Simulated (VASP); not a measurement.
# InAgTe₂: restarted molecular dynamics, 2 variants

InAgTe₂, I-42d (no. 122), 8 atoms in the cell. PBE, molecular dynamics; PAW potentials Te, In, Ag (PBE set).

| Restart from | Temperature at the end (K) | The same without a restart (K) | Potential energy at the end (eV/atom) | The same without a restart (eV/atom) | Electronic steps in the first step after the restart | Time (s) |
|---|---|---|---|---|---|---|
| CONTCAR with velocities, WAVECAR read | 441.0 | 441.0 | -3.07429 | -3.07429 | 4 | 232 |
| CONTCAR with velocities, no WAVECAR | 441.0 | 441.0 | -3.07429 | -3.07429 | 15 | 239 |

Limits: 240 fs of 8 atoms are too short for converged averages; the cell is only 4.6 Å across, so each atom moves in step with near copies of itself.

## Input of the first row

INCAR.step1:
```
GGA = PE ; PREC = Normal
ENCUT = 250 ; EDIFF = 1E-6
NELMIN = 4 ; NELM = 60
ALGO = Normal ; LREAL = Auto
LASPH = True ; ISMEAR = 0
SIGMA = 0.05 ; ISYM = 0
LWAVE = True ; LCHARG = False
IBRION = 0 ; NSW = 30
POTIM = 4.0 ; TEBEG = 1000
ISIF = 2 ; RANDOM_SEED = 604552 0 0
MDALGO = 2 ; SMASS = -3
KPAR = 2
```

INCAR.step2, as INCAR.step1 but for:
```
- LWAVE = True
+ LWAVE = False
```

KPOINTS:
```
k-points
0
Monkhorst-Pack
  2 2 2
```

POSCAR.step1:
```
InAgTe2
1.0
   -3.2336000000      3.2336000000      6.3165500000
    3.2336000000     -3.2336000000      6.3165500000
    3.2336000000      3.2336000000     -6.3165500000
Te In Ag
4 2 2
Direct
    0.1368000000      0.6250000000      0.0118000000
    0.8750000000      0.8632000000      0.4882000000
    0.6132000000      0.1250000000      0.9882000000
    0.3750000000      0.3868000000      0.5118000000
    0.2500000000      0.7500000000      0.5000000000
    0.5000000000      0.5000000000      0.0000000000
    0.7500000000      0.2500000000      0.5000000000
    0.0000000000      0.0000000000      0.0000000000
```

Commands (each step's output is kept before the next begins):
```
cat potpaw_PBE.64/Te/POTCAR potpaw_PBE.64/In/POTCAR potpaw_PBE.64/Ag/POTCAR > POTCAR
cp INCAR.step1 INCAR
cp POSCAR.step1 POSCAR
mpirun -np 2 vasp_std > vasp.out
cp CONTCAR POSCAR
cp INCAR.step2 INCAR
mpirun -np 2 vasp_std > vasp.out
```

Changes of the last row against the first:
```
(step 1)
- LWAVE = True
+ LWAVE = False
```

VASP 6.6.1 took 232 s on 2 cores (AMD EPYC 7R13 (Zen 3)), a shared host.
